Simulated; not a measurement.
Crystal: YSi.

```xyz
4
Lattice="2.1433 -5.2838 0.0000 2.1433 5.2838 0.0000 0.0000 0.0000 3.8337" Properties=species:S:1:pos:R:3 pbc="T T T"
Y     2.1433   -3.7977    0.9584
Y     2.1433    3.7977    2.8752
Si    2.1433   -0.7981    0.9584
Si    2.1433    0.7981    2.8752
```

The cell is a database's computed one.

| Property | Result |
| --- | --- |
| Program | unnamed code |
| Task | relaxation of cell and atoms |
| Functional | PBEsol |
| Potentials or basis | built-in PAW |
| Cutoff | 420 eV (not typed: the program's choice for these potentials) |
| k mesh | 7 × 7 × 7 |
| Occupations | fermi-dirac, width 0.05 eV |
| Spin | no spin polarisation |

At the start: volume 21.71 Å³/atom.

Q: Where does the relaxation end?

A: It ends after 6 steps and the volume is 21.07 Å³/atom (-2.9 %); space group Cmcm (No. 63, to 0.05 Å).

The path:
```csv
step,energy change (eV),largest force (eV/Å),volume (Å³)
1,0.0000,0.0690,86.83
2,-0.0230,0.0149,84.54
3,-0.0233,0.0109,84.27
4,-0.0233,0.0064,84.28
5,-0.0233,0.0038,84.29
6,-0.0231,0.0038,84.29
```

Final structure:
```
Y Si
1.0
     2.11507   -5.22768    0.00000
     2.11507    5.22768    0.00000
     0.00000    0.00000    3.81164
Y Si
2 2
Direct
  0.85972 0.14028 0.25000
  0.14028 0.85972 0.75000
  0.57601 0.42399 0.25000
  0.42399 0.57601 0.75000
```

Caveat: the plane-wave basis is chosen anew once the cell has moved, so the energies of steps on either side of that aren't comparable; the PAW data sets come from PBE, with cores solved anew for the run's functional, which leaves a small shift of forces and pressure.

Cost: the PBEsol cell relaxation behind this (4 atoms in its input) took 26 s of wall time on 2 threads of Arm Neoverse V1, with a peak memory of 0.42 GiB. The command was `dft run input.yaml --threads 2 --pin off --max-ram 5632MiB --backend cpu --events-out ev --progress --plain --runs-dir out`. The host was shared, and the program was a development build.
